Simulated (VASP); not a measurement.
SnS2 under changes of volume

One of the cells (24.546 Å³/atom); the others are scaled copies at fixed shape and fractional positions:

```
Sn S
1.0
     3.70019    0.00000    0.00000
    -1.85010    3.20446    0.00000
     0.00000    0.00000   12.42067
Sn S
2 4
Direct
  0.66667 0.33333 0.12501
  0.33333 0.66667 0.62501
  0.00000 0.00000 0.50659
  0.00000 0.00000 0.00659
  0.33333 0.66667 0.24340
  0.66667 0.33333 0.74340
```

Measurements of this composition are mostly on another form, of space group No. 164.

```yaml
Program: VASP 6.6.1
Functional: PBEsol
Potentials_or_basis: VASP PAW PBE potentials, release 64 (Sn_d, S)
Cutoff: 520 eV
k_mesh: 8 × 8 × 3
Occupations: fermi-dirac, width 0.05 eV
Spin: no spin polarisation
```

| volume (Å³/atom) | energy over the lowest point (meV/atom) | pressure (GPa) | gap on the mesh (eV) | largest force (eV/Å) |
| --- | --- | --- | --- | --- |
| 22.620 | 16.51 | 4.6 | 1.45 | 0.712 |
| 23.102 | ? | ? | ? | ? |
| 23.583 | 0.00 | 0.9 | 1.37 | 0.250 |
| 24.546 | 3.31 | -2.0 | 1.29 | 0.140 |
| 25.027 | 11.07 | -3.2 | 1.25 | 0.311 |
| 25.508 | 22.32 | -4.3 | 1.22 | 0.469 |

What does the run at 23.102 Å³/atom give?

Energy over the lowest point 5.49 meV/atom; pressure 2.7 GPa; gap on the mesh 1.41 eV; largest force 0.471 eV/Å.

Worked out: A Birch-Murnaghan fit of order 3 (a polynomial in V^(-2/3)) to the other rows has its minimum at 23.88 Å³/atom with B0 = V·E''(V) = 76 GPa and B' = 4.7 at fixed shape and positions, which overstates the stiffness. It gives 5.47 meV/atom at 23.102 Å³/atom, against the run's 5.49, and -dE/dV = 2.7 GPa, against 2.7. A straight line through the other rows of the gap, of slope -1.94 eV per unit of ln V, gives 1.41 eV, against the run's 1.41.

Energies are extrapolated to zero smearing.

Caveats: the PAW data sets were made with another functional, which shifts forces and pressure a little; spin-orbit coupling is left out, which moves the levels of the heavy elements; an odd mesh through Γ misses points on the zone boundary, where band edges often lie; this functional lacks dispersion, which binds the layers, so the pressure and a relaxed spacing across them are unreliable.

Run times: 6 timed runs behind this (PBEsol equation of state; inputs of 6 atoms) took 80 to 95 s of wall time each (median 86 s), on 2 MPI ranks of AMD EPYC 7R43 (Zen 3). Launch command: `mpirun -np 2 vasp_std > vasp.out`. The hosts were shared with other jobs.
